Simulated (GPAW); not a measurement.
Crystal: Zn.

```xyz
1
Lattice="0.0000 1.9648 1.9648 1.9648 0.0000 1.9648 1.9648 1.9648 0.0000" Properties=species:S:1:pos:R:3 pbc="T T T"
Zn    0.0000    0.0000    0.0000
```

This isn't the form of Zn at room conditions, which is hcp.

```yaml
Program: GPAW 26.7.0
Task: relaxation of cell and atoms
Functional: PBEsol
Dispersion: D3(BJ)
Potentials_or_basis: PAW data sets generated in the run's folder for this functional
Cutoff: 600 eV
Basis: pw
k_mesh: 12 × 12 × 12
Occupations: fermi-dirac, width 0.05 eV
Spin: no spin polarisation
```

At the start: pressure -9.3 GPa; volume 15.17 Å³/atom.

Question: Where does the relaxation end?

Answer: Over 5 steps the energy falls by 59.1 meV/atom and the volume is 13.39 Å³/atom (-11.7 %); space group Fm-3m (No. 225, to 0.05 Å).

The path:
| step | energy change (eV) | largest force (eV/Å) | pressure (GPa) | volume (Å³) |
| --- | --- | --- | --- | --- |
| 1 | 0.0000 | 0.0000 | -9.27 | 15.17 |
| 2 | -0.0290 | 0.0000 | -7.15 | 14.61 |
| 3 | -0.0571 | 0.0000 | 2.41 | 13.10 |
| 4 | -0.0591 | 0.0000 | -0.38 | 13.44 |
| 5 | -0.0591 | 0.0000 | -0.02 | 13.39 |

Final structure:
```
Zn
1.0
     0.00000    1.88483    1.88483
     1.88483    0.00000    1.88483
     1.88483    1.88483    0.00000
Zn
1
Direct
  0.00000 0.00000 0.00000
```

Caveat: the real-space grid changes only in steps as the cell moves; pairwise dispersion overbinds metals, which lowers pressure and volume.

The PBEsol+D3(BJ) cell relaxation behind this took 43 s of wall time on one thread of Arm Neoverse V1. The host was shared with other jobs.
